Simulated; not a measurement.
## Hf$_{3}$N$_{2}$ under several functionals and dispersion corrections (calculated)

Starting cell:

```
Hf N
1.0
     1.60209    0.92497    7.72905
    -1.60209    0.92497    7.72905
     0.00000   -1.84994    7.72905
Hf N
3 2
Direct
  0.77945 0.77945 0.77945
  0.22055 0.22055 0.22055
  0.00000 0.00000 0.00000
  0.61127 0.61127 0.61127
  0.38873 0.38873 0.38873
```

Plane waves and PAW, scalar-relativistic (no spin–orbit coupling), 8×8×8 k-mesh. No spin polarisation. In the setting of the table the starting cell (space group R-3m) has 7.947 × 7.947 × 7.947 Å, angles 23.3 / 23.3 / 23.3°. Each functional was followed to zero pressure with shape and atoms relaxed, then fitted over four more volumes within ±4 % of it.

(1) What cell, stiffness and gap does each give?

## Answers

(1) 
```json
{"functional": "RPBE", "V0 (Å³/atom)": "14.31", "cell": "8.053 × 8.053 × 8.053 Å, angles 23.3 / 23.3 / 23.3°", "B0 (GPa)": "198", "B′ from the pressures": "4.1", "gap on the mesh": "zero (metallic on this mesh)", "cutoff (eV)": "420"}
{"functional": "r2SCAN + D4", "V0 (Å³/atom)": "13.79", "cell": "7.965 × 7.965 × 7.965 Å, angles 23.2 / 23.2 / 23.2°", "B0 (GPa)": "224", "B′ from the pressures": "3.9", "gap on the mesh": "zero (metallic on this mesh)", "cutoff (eV)": "500"}
```

The volumes span 3.8 %, from r2SCAN + D4 to RPBE; the larger cell is the softer one (198 against 224 GPa). Of 3 runs of this kind 1 is left out: 1 is in doubt (a loose fit, a gap or moment that comes and goes along the fit, no cell at zero pressure, a state that may not be the lowest or a known fault).

Caveats: the structure was taken from the Materials Project database, whose cells are computed, and wasn't matched to a measured crystal.

Points behind the fit for r2SCAN + D4:

```csv
V (Å³/atom),E − Emin (meV/atom),P (GPa)
13.242,16.48,9.90
13.518,3.99,4.70
13.794,0.00,0.00
14.070,3.72,-4.27
14.346,14.44,-8.13
```

Both functionals describe Hf$_{3}$N$_{2}$ as a stiff metal, which fits its electron count. Even if nitrogen is formally counted as nitride, hafnium keeps valence electrons, and these occupy mainly Hf d states that also provide metal–metal bonding. The stiffness probably comes from this bonding together with polar-covalent Hf d–N p bonds, as in other nitrides of the early transition metals.

The lower bulk modulus in the larger RPBE cell is the expected companion of weaker binding: longer bonds have less orbital overlap and a flatter energy curve. RPBE's tendency to underbind solids may account for much of the difference, but the exchange-correlation form and the D4 attraction change together here, so their shares can't be separated. The cell angles barely differ, so the choice of functional mostly rescales the lattice rather than distorting it.

The metallic character doesn't depend on which of the two functionals is used. The results apply to the fully ordered composition and don't show how nitrogen vacancies, common in hafnium nitrides, would alter the volume or stiffness.

Run times: 12 of the runs behind this (inputs of 5 atoms) took 26 to 63 s of wall time each (median 37 s), on 4 threads of Arm Neoverse V1. Launch command: `dft run input.yaml --threads 4 --pin off --max-ram 8192MiB --backend cpu --events-out ev --progress --plain --runs-dir out`. The hosts were shared with other jobs. The program was a development build.
